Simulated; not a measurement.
YN: the effect of functional

The system is YN.

```
Y N
1.0
     0.00000    2.38872    2.38872
     2.38872    0.00000    2.38872
     2.38872    2.38872    0.00000
Y N
1 1
Direct
  0.00000 0.00000 0.00000
  0.50000 0.50000 0.50000
```

The cell isn't the ideal one: volume scaled by 0.94.

Alike in all runs:

- Program: an electronic-structure code
- Task: single point
- Potentials or basis: all-electron LAPW, scalar-relativistic
- Basis error allowed: 0.001 eV/atom
- k mesh: 9 × 9 × 9
- Occupations: fermi-dirac, width 0.05 eV
- Spin: no spin polarisation

```tsv
functional	cutoff	gap on the mesh (eV)	pressure (GPa)
LDA	255 eV (chosen from the basis error)	none	5.2
PBEsol	256 eV (chosen from the basis error)	?	?
r2SCAN	255 eV (chosen from the basis error)	0.51	14.5
```

Task: What does the run with functional PBEsol give?

Result: gap on the mesh none; pressure 9.4 GPa.

Caveats: an odd mesh through Γ misses points on the zone boundary, where band edges often lie (some runs).

A gap of «none» marks a metal or a gap under the smearing width.

Wall time of the runs with 2 atoms in the input: PBEsol single point, 7.5 s; LDA single point, 7.8 s; r2SCAN single point, 9.7 s. They ran on one thread of AMD EPYC 7R43 (Zen 3). Each time covers all that its run computed. The hosts were shared, and the program was a development build.
